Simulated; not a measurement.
# LaS (Fm-3m): a series of runs, part 2 of 2

**3. Relaxation of the atoms, LDA+U, collinear spin, ferromagnetic start (atoms moved at random, drawn with an rms of 0.02 Å)**

The input, input.yaml:

```yaml
crystal:
  lattice:
    - [0.0, 2.927, 2.927]
    - [2.927, 0.0, 2.927]
    - [2.927, 2.927, 0.0]
  atoms:
    - { symbol: La, position: [0.003535, -0.003798, 0.002815], spin: 0.5 }
    - { symbol: S, position: [0.501671, 0.501152, 0.497875] }
kpoints:
  mp_grid: { grid: [6, 6, 6] }
scf:
  occupations: { method: fermi_dirac, width: 0.05 }
hamiltonian:
  xc: lda
  pseudopotentials:
    kind: all_electron
    lapw: { basis_error: 0.0005, small_component_spin: dirac_moment }
  hubbard:
    occupation_matrices:
      s0_up:
        matrix:
          - [0.02, 0.0, 0.0, 0.0, 0.0, 0.0, 0.0]
          - [0.0, 0.02, 0.0, 0.0, 0.0, 0.0, 0.0]
          - [0.0, 0.0, 0.02, 0.0, 0.0, 0.0, 0.0]
          - [0.0, 0.0, 0.0, 0.02, 0.0, 0.0, 0.0]
          - [0.0, 0.0, 0.0, 0.0, 0.02, 0.0, 0.0]
          - [0.0, 0.0, 0.0, 0.0, 0.0, 0.02, 0.0]
          - [0.0, 0.0, 0.0, 0.0, 0.0, 0.0, 0.02]
      s0_down:
        matrix:
          - [0.02, 0.0, 0.0, 0.0, 0.0, 0.0, 0.0]
          - [0.0, 0.02, 0.0, 0.0, 0.0, 0.0, 0.0]
          - [0.0, 0.0, 0.02, 0.0, 0.0, 0.0, 0.0]
          - [0.0, 0.0, 0.0, 0.02, 0.0, 0.0, 0.0]
          - [0.0, 0.0, 0.0, 0.0, 0.02, 0.0, 0.0]
          - [0.0, 0.0, 0.0, 0.0, 0.0, 0.02, 0.0]
          - [0.0, 0.0, 0.0, 0.0, 0.0, 0.0, 0.02]
    sites:
      - { site: 0, l: f, u_eff: 8, starting_ns: [{ spin: up, occupation_matrix: s0_up }, { spin: down, occupation_matrix: s0_down }] }
    double_counting: fll
    projectors: atomic
magnetization:
  spin_polarized: true
output:
  forces: true
  stress: true
  hubbard: {}
relax:
  f_tol: 0.01
  max_steps: 60
```

Potentials or basis: all-electron LAPW, Dirac moment of small components.

Run with:

```console
$ dft run input.yaml --threads 2 --pin off --max-ram 5120MiB --backend cpu --events-out ev --progress --plain --runs-dir out
```

Output:

```text
Warning: the atoms were moved onto the symmetric positions of the space group found under crystal.symmetry.tolerance 1.0e-5 (fractional; no operation is sought that the atoms, as they stand in a round, miss by more than twice it, and no atom is moved by as much as it), and the run uses the moved positions. Before a round's move an operation carried an atom to 2.93e-5 Å from where it should land, the largest such distance. Atom 0 (counting from 0) moved farthest, by 1.46e-5 Å; the longest move in fractions of the cell, of whichever atom, is 0.43 of the tolerance, in 1 round. To run the atoms as typed, lower crystal.symmetry.tolerance until the operations that they miss are no longer found, or set crystal.symmetry.detect: false (a key that needs symmetry detection or time reversal refuses this as the deck is read). The positions used, in the order of the run's atom list: position: [0.0035325, -0.0037954999999999838, 0.0028175000000000053]; position: [0.5016735, 0.5011495, 0.4978725];
Warning: RAYON_NUM_THREADS=2 ignored (pool sized by the plan → 2); use --threads N
The last accepted step is kept in <dir> (removed where the run ends without a failure and the disk answers)
La: projections on atomic orbitals take those of the free atom 1s2 2s2 2p6 3s2 3p6 3d10 4s2 4p6 4d10 4f0 5s2 5p6 5d1 6s2, of charge +0.00 (hamiltonian.pseudopotentials.projection_atoms)
S: projections on atomic orbitals take those of the free atom 1s2 2s2 2p6 3s2 3p4, of charge +0.00 (hamiltonian.pseudopotentials.projection_atoms)
LAPW: plane waves up to 7.138 Å⁻¹, error target 5.0e-4 eV per atom; small_component_spin dirac_moment; S in spheres of 1.303 Å, 14 of its electrons in bands, Dirac shells []; La in spheres of 1.517 Å, 29 of its electrons in bands, Dirac shells [] (how accurate: hamiltonian.pseudopotentials.lapw.basis_error, Limitations)
Engine: dft, x86_64-unknown-linux-gnu
Pseudopotentials: kind: all_electron
Pseudopotential: La, LAPW, valence charge 29, lapw/all_electron/scalar/gaussian/La, Koelling and Harmon's equation, gaussian nucleus
Pseudopotential: S, LAPW, valence charge 14, lapw/all_electron/scalar/gaussian/S, Koelling and Harmon's equation, gaussian nucleus
Functional definition: SPW92
  exchange = slater_x
  correlation = pw_c
Crystal: 2 atoms, lattice volume = 50.153 Å³
Basis set: ecut = 194.1383839572341 eV, 331 PW (Γ), exchange–correlation at level 2
Bands: 27, of which v1, the nominal top of the filled ones, is band 22 counted from 1 (21 counted from 0)
Symmetry: 2 space group operations
Space group: Cm (ITA 8), of the structure as read, at distance tolerance 3.7e-5 Å
Magnetic group: BNS 8.32 (UNI 39), of the structure as read, at distance tolerance 3.7e-5 Å
[... 80 lines left out ...]
  site 0 (l=f) ↑: largest change of an orbital's occupation 0.0171; electrons 0.1400 specified, 0.0633 found; spectral distance 0.0314
  site 0 (l=f) ↓: largest change of an orbital's occupation 0.0171; electrons 0.1400 specified, 0.0633 found; spectral distance 0.0314
--- Forces (eV/Å), atoms counted from 1 ---
  atom   1  La     0.00000000    -0.00000542     0.00002474
  atom   2  S      0.00000000     0.00001285    -0.00002902
  max |Σ_I F_I| component: 7.42e-6 eV/Å
--- Stress (GPa, compression-positive) ---
        0.439193       0.000000       0.000000
        0.000000       0.439153       0.000000
        0.000000       0.000000       0.439182
  P = ⅓ Tr σ = 0.4392 GPa (4.392 kbar)
--- Band table (eV; the first three rows and the last of 136) ---
  k-point 0 ↑: bands = ["-245.6696", "-191.1178", "-179.5182", "-179.5182", "-179.5182", "-136.8095", "-136.8095", "-136.8095", "-83.8506", "-83.8506", "-83.8475", "-83.8475", "-83.8475", "-19.4069", "-2.7776", "-2.7776", "-2.7776", "0.3156", "11.2901", "11.2901", "11.2901", "14.1312", "14.1312", "14.1312", "15.0996", "15.0996", "15.4820"]
  k-point 1 ↑: bands = ["-245.6696", "-191.1170", "-179.5182", "-179.5182", "-179.5182", "-136.8096", "-136.8096", "-136.8096", "-83.8506", "-83.8506", "-83.8475", "-83.8475", "-83.8475", "-19.3886", "-3.1333", "-2.7929", "-2.7929", "0.7594", "10.2906", "10.6125", "10.6125", "14.4132", "14.6517", "14.6517", "16.2417", "16.2417", "16.6347"]
  k-point 2 ↑: bands = ["-245.6696", "-191.1152", "-179.5182", "-179.5182", "-179.5182", "-136.8098", "-136.8098", "-136.8098", "-83.8506", "-83.8506", "-83.8475", "-83.8475", "-83.8475", "-19.3520", "-3.6795", "-2.8209", "-2.8209", "1.5192", "8.9121", "9.7270", "9.7270", "15.2696", "15.9679", "15.9679", "18.1103", "18.3249", "18.3249"]
  k-point 67 ↓: bands = ["-245.6696", "-191.1178", "-179.5182", "-179.5181", "-179.5181", "-136.8099", "-136.8096", "-136.8096", "-83.8506", "-83.8506", "-83.8475", "-83.8475", "-83.8475", "-19.3117", "-3.4468", "-3.0337", "-3.0337", "0.4493", "10.4496", "11.0860", "11.0860", "12.1023", "16.4221", "17.7842", "18.3742", "18.3742", "18.8142"]
Occupation matrices written to <dir>
--- Relaxed structure (3 steps of the walk, 2 accepted, 0 SCFs on fresh bases) ---
  F+E_penalty+E_count = -241768.32838305 eV   max|allowed force component| = 2.688e-5 eV/Å
  atoms:
    - { symbol: La, position: [0.002602746595894467, -0.0013233554465718837, 0.0003453554465719054] }
    - { symbol: S, position: [0.5026032534041056, 0.4986773554465718, 0.5003446445534281] }
--- Occupation matrices: 1 shell (run DFT+U table (atomic); ε = 3.88e-5) ---
  La0 f_4F: site group Oh (m-3m)
  La0 f_4F up     Tr n = 0.0633  λ = 0.003 0.006 0.006 0.006 0.014 0.014 0.014  [xyz 1.00 (A2u 1.00) A2u(1.00) | 3× z(x2-y2) 0.33 (T2u 1.00) T2u(1.00) | 3× z3 0.33 (T1u 1.00) T1u(1.00)]
  La0 f_4F dn     Tr n = 0.0633  λ = 0.003 0.006 0.006 0.006 0.014 0.014 0.014  [xyz 1.00 (A2u 1.00) A2u(1.00) | 3× z(x2-y2) 0.33 (T2u 1.00) T2u(1.00) | 3× z3 0.33 (T1u 1.00) T1u(1.00)]
  specified occupation → La0 f_4F up: matrix, ‖Δ‖_F = 0.0314, Tr Δ = +0.0767, displaced = 0.0383, d_λ = 0.0314; orbital distance = 0.0000
  specified occupation → La0 f_4F dn: matrix, ‖Δ‖_F = 0.0314, Tr Δ = +0.0767, displaced = 0.0383, d_λ = 0.0314; orbital distance = 0.0000
  Tr n, λ and their labels are of the run-group-symmetrised matrices; stabiliser: 96 of 96 elements of G0×{1,Θ} (closed), max defect 1.8e-8 at τ = 8.2e-6
```

occupations.tsv:

```text
# site	symbol	l	channel	k	occupation	cluster	real_ylm_label	real_ylm_weight	cubic_label	cubic_weight	pseudocubic_irrep	site_irrep	w_site_irrep	cell_site_irrep	w_cell_site_irrep
# projection_atom_La: 1s2 2s2 2p6 3s2 3p6 3d10 4s2 4p6 4d10 4f0 5s2 5p6 5d1 6s2
# projection_atom_S: 1s2 2s2 2p6 3s2 3p4
[... 20 lines left out ...]
0	La	3_4F	dn	3	0.005948	1	z(x2-y2)	0.3333	x(z2-y2)	0.3333	T2u	T2u	1.0000	-	-
0	La	3_4F	dn	4	0.014204	2	z3	0.3333	x3	0.3333	T1u	T1u	1.0000	-	-
0	La	3_4F	dn	5	0.014204	2	z3	0.3333	x3	0.3333	T1u	T1u	1.0000	-	-
0	La	3_4F	dn	6	0.014204	2	z3	0.3333	x3	0.3333	T1u	T1u	1.0000	-	-
# Tr n = 0.063335
```

Run time: 78 s. Hardware: 2 threads of Intel Xeon Platinum 8259CL at 2.50GHz (Skylake/Cascade Lake), shared host; peak memory 0.6 GiB.

Results:

```
Free energy               : -241768.3284 eV
Energy gained by relaxing : 0.8 meV/atom
Ionic steps               : 2
Pressure after relaxing   : 0.4 GPa
Band gap on the k mesh    : none (metal or under the smearing width)
Net moment                : 0.00 μB per cell
Absolute moment           : 0.00 μB per cell
```

Step by step:
```csv
step,energy change (eV),largest force (eV/Å)
1,0.0000,0.1443
2,-0.0016,0.0000
```

Final structure:
```xyz
2
Lattice="0.0000 2.9270 2.9270 2.9270 0.0000 2.9270 2.9270 2.9270 0.0000" Properties=species:S:1:pos:R:3 pbc="T T T"
La   -0.0029    0.0086    0.0037
S     2.9241    2.9356    2.9307
```

Levels at points of the mesh, in eV from the Fermi level:
Spin up:
| k point | band 18 | band 19 | band 20 | band 21 | band 22 | band 23 | band 24 | band 25 | band 26 | band 27 |
| --- | --- | --- | --- | --- | --- | --- | --- | --- | --- | --- |
| (0.00, 0.00, 0.00) | -14.13 | -3.16 | -3.16 | -3.16 | -0.32 | -0.32 | -0.32 | 0.65 | 0.65 | 1.03 |
| (0.00, 0.00, -0.50) | -12.57 | -6.12 | -5.06 | -5.06 | 2.32 | 2.50 | 2.66 | 2.66 | 4.23 | 4.23 |
| (0.00, -0.50, -0.50) | -14.00 | -4.00 | -3.36 | -3.36 | -2.35 | 1.97 | 3.33 | 3.92 | 3.92 | 4.36 |
| (-0.50, 0.00, 0.00) | -12.57 | -6.12 | -5.06 | -5.06 | 2.32 | 2.50 | 2.66 | 2.66 | 4.23 | 4.23 |
| (-0.50, 0.00, -0.50) | -14.00 | -4.00 | -3.36 | -3.36 | -2.35 | 1.97 | 3.33 | 3.92 | 3.92 | 4.36 |
| (-0.50, -0.50, 0.00) | -14.00 | -4.00 | -3.36 | -3.36 | -2.35 | 1.97 | 3.33 | 3.92 | 3.92 | 4.36 |
Spin down:
```csv
k point,band 18,band 19,band 20,band 21,band 22,band 23,band 24,band 25,band 26,band 27
"(0.00, 0.00, 0.00)",-14.13,-3.16,-3.16,-3.16,-0.32,-0.32,-0.32,0.65,0.65,1.03
"(0.00, 0.00, -0.50)",-12.57,-6.12,-5.06,-5.06,2.32,2.50,2.66,2.66,4.23,4.23
"(0.00, -0.50, -0.50)",-14.00,-4.00,-3.36,-3.36,-2.35,1.97,3.33,3.92,3.92,4.36
"(-0.50, 0.00, 0.00)",-12.57,-6.12,-5.06,-5.06,2.32,2.50,2.66,2.66,4.23,4.23
"(-0.50, 0.00, -0.50)",-14.00,-4.00,-3.36,-3.36,-2.35,1.97,3.33,3.92,3.92,4.36
"(-0.50, -0.50, 0.00)",-14.00,-4.00,-3.36,-3.36,-2.35,1.97,3.33,3.92,3.92,4.36
```

Caveat: the k mesh is thin for a metal, which can move the energy by tens of meV per atom; the starting moments weren't kept. Spin-orbit coupling is left out, which matters for the levels of La.
